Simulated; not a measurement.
# BaF2: what symmetry allows forces and stress to be

```yaml
crystal:
  lattice:
    - [-0.00893, 2.93844, 3.03145]
    - [3.00888, -0.07936, 3.10188]
    - [2.92952, 2.92952, 0.00000]
  atoms:
    - { symbol: Ba, position: [0.96336, 0.98923, 0.02371] }
    - { symbol: F, position: [0.25637, 0.22899, 0.25732] }
    - { symbol: F, position: [0.78027, 0.78179, 0.71897] }
```

The calculation used DFT PBEsol, scalar-relativistic, plane waves, PAW.

Cutoff 420 eV; k points 6×6×6 on the computed 3-atom cell (Γ-centred); Gaussian smearing, width 0.02 eV; no spin polarisation.

This distorted cell has space group Cm, with 2 operations.

Problem. Without a calculation: in which directions can each atom feel a force?

Solution. A force must be left unchanged by every operation that keeps its atom in place, so it lies in the space that those operations leave fixed. Atoms that the group maps onto each other feel forces of one size.
```
atom site symmetry operations at the site equivalent to atom allowed force (Cartesian)
 Ba1              m                       2                   1  in the plane normal to (0.71, 0.71, 0.00)
  F2              m                       2                   2  in the plane normal to (0.71, 0.71, 0.00)
  F3              m                       2                   3  in the plane normal to (0.71, 0.71, 0.00)
```

That leaves 6 independent force components of 9, tied by 2 conditions that the forces sum to zero, so 4 remain. A relaxation in this cell that keeps the symmetry moves the atoms in these directions alone.

Problem. And the stress tensor?

Solution. It must be invariant under the point group, which leaves 4 independent components: xx = yy. Further linear relations between components hold in this frame.

Problem. Do the computed values obey this?

Solution. Yes. Forces (eV/Å):
```
Ba1 -0.331  0.331  1.279
F2   0.422 -0.422  0.013
F3  -0.091  0.091 -1.292
```

Stress (GPa, compression positive, xx yy zz yz xz xy): 8.58 8.58 6.17 1.72 -1.72 4.56. The program imposes the same operations on density, forces and stress, so this confirms the analysis and is no independent test of the calculation.

Timing: the PBEsol single point behind this (3 atoms in its input) needed 17 s of wall time on one thread (processor not recorded). Command: `dft run input.yaml --threads 1 --pin off --max-ram 1331MiB --backend cpu --events-out ev --progress --plain --runs-dir out`. The program was a development build.
